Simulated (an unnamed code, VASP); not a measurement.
# One calculation of CoH, two programs

```
CELL_PARAMETERS angstrom
0.00000 1.84296 1.84296
1.84296 0.00000 1.84296
1.84296 1.84296 0.00000
ATOMIC_POSITIONS crystal
Co 0.00000 0.00000 0.00000
H 0.50000 0.50000 0.50000
```

The cell comes from a database or a generator and needn't be the stable form of this composition.

Alike in both runs: task single point; functional PBE; k mesh 15 × 15 × 15; occupations gaussian, width 0.02 eV; collinear spin.

```csv
,VASP,unnamed code
version,VASP 6.6.1,unnamed code
potentials or method,"VASP PAW PBE potentials, release 64 (Co, H)","scalar-relativistic, plane waves, PAW"
plane-wave cutoff (eV),520,750
valence electrons in the cell,10,18
```

|  | VASP | unnamed code | unnamed code less VASP |
| --- | --- | --- | --- |
| gap on the k mesh at the Fermi level (eV) | none | none | - |
| pressure (GPa) | 2.0 | 2.4 | +0.40 |
| net moment per atom (μB) | 0.57 | 0.58 | +0.006 |
| size of the moment on the site where the two differ most (μB) | 1.18 | 1.15 | -0.029 |

Site moments also hang on the region over which each program counts them. A gap of «none» marks a metal or a gap that the smearing closes. The two sets of potentials don't hold the same shells in valence. The unnamed code warned: «stress_scf_threshold_loose».

Time and hardware:

|  | VASP | unnamed code |
| --- | --- | --- |
| wall time | not given | 3.4 s |
| run on | 1 core | 2 threads |
| processor | Intel Xeon 6975P-C (Granite Rapids) | Arm Neoverse V2 |
| launch command | `mpirun -np 1 vasp_std > vasp.out` | `dft run input.yaml --threads 2 --pin off --max-ram 6144MiB --backend cpu --events-out ev --progress --plain --runs-dir out` |

Each run was timed once on a shared host, so it is rough. A time includes anything else that the run computed. The unnamed code was a development build. These times show the scale of the cost.
